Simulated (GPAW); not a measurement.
The system is Be.

```xyz
2
Lattice="2.2853 0.0000 0.0000 -1.1426 1.9791 0.0000 0.0000 0.0000 3.5842" Properties=species:S:1:pos:R:3 pbc="T T T"
Be    1.1427    0.6597    2.6882
Be    0.0000    1.3194    0.8961
```

```yaml
Program: GPAW 26.7.0
Task: relaxation of cell and atoms
Functional: PBEsol
Potentials_or_basis: PAW data sets generated in the run's folder for this functional
Cutoff: 800 eV
Basis: pw
k_mesh: 11 × 11 × 6
Occupations: fermi-dirac, width 0.05 eV
Spin: no spin polarisation
```

At the start: pressure -4.0 GPa; volume 8.11 Å³/atom.

Problem. How do energy, volume and symmetry change on relaxing?

Solution. Over 3 steps the energy falls by 3.6 meV/atom and the volume is 7.83 Å³/atom (-3.5 %); space group P6_3/mmc (No. 194, to 0.05 Å).

Step by step:
```csv
step,energy change (eV),largest force (eV/Å),pressure (GPa),volume (Å³)
1,0.0000,0.0000,-3.98,16.21
2,-0.0017,0.0000,-3.50,16.14
3,-0.0071,0.0000,0.12,15.65
```

Final structure:
```
Be
1.0
     2.25571    0.00000    0.00000
    -1.12785    1.95350    0.00000
     0.00000    0.00000    3.55189
Be
2
Direct
  0.66667 0.33333 0.75000
  0.33333 0.66667 0.25000
```

Caveat: the real-space grid changes only in steps as the cell moves.

The PBEsol cell relaxation behind this (2 atoms in its input) took 15 s of wall time on one thread of Intel Xeon 6975P-C (Granite Rapids). The host was shared with other jobs, which can slow a run.
